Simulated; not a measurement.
AlAs under changes of volume

One of the cells (22.675 Å³/atom); the others are scaled copies at fixed shape and fractional positions:

```
As Al
1.0
     0.00000    2.83040    2.83040
     2.83040    0.00000    2.83040
     2.83040    2.83040    0.00000
As Al
1 1
Direct
  0.75000 0.75000 0.75000
  0.00000 0.00000 0.00000
```

```yaml
Program: an electronic-structure code
Functional: rPW86-PBE
Dispersion: rVV10
Potentials_or_basis: built-in PAW
Cutoff: "420 eV (not typed: the program's choice for these potentials)"
k_mesh: 8 × 8 × 8
Occupations: fermi-dirac, width 0.05 eV
Spin: no spin polarisation
```

```csv
volume (Å³/atom),energy over the lowest point (meV/atom),pressure (GPa),gap on the mesh (eV)
21.314,63.07,9.1,1.37
21.768,?,?,?
22.221,23.26,5.1,1.43
22.675,11.12,3.5,1.46
23.128,3.52,1.9,1.49
23.582,0.00,0.6,1.51
24.035,0.18,-0.7,1.47
```

Question: What does the run at 21.768 Å³/atom give?

Answer: Energy over the lowest point 40.39 meV/atom; pressure 7.0 GPa; gap on the mesh 1.40 eV.

Worked out: A Birch-Murnaghan fit of order 3 (a polynomial in V^(-2/3)) to the other rows has its minimum at 23.78 Å³/atom with B0 = V·E''(V) = 66 GPa and B' = 4.2. It gives 40.37 meV/atom at 21.768 Å³/atom, against the run's 40.39, and -dE/dV = 7.0 GPa, against 7.0. A parabola through the other rows of the gap, of slope 1.88 eV per unit of ln V there, gives 1.41 eV, against the run's 1.40.

Energies are extrapolated to zero smearing.

Caveats: the PAW data sets come from PBE, with cores solved anew for the run's functional, which leaves a small shift of forces and pressure.

A mesh can miss the band edges. Spin-orbit coupling on As is left out.

Time and hardware: 7 timed runs behind this (inputs of 2 atoms) took 0.75 to 0.95 s of wall time each (median 0.82 s), on 2 threads of Intel Xeon Platinum 8581C (Emerald Rapids). Launch command: `dft run input.yaml --threads 2 --pin off --max-ram 5120MiB --backend cpu --events-out ev --progress --plain --runs-dir out`. The hosts were shared, so the times are rough. The program was a development build.
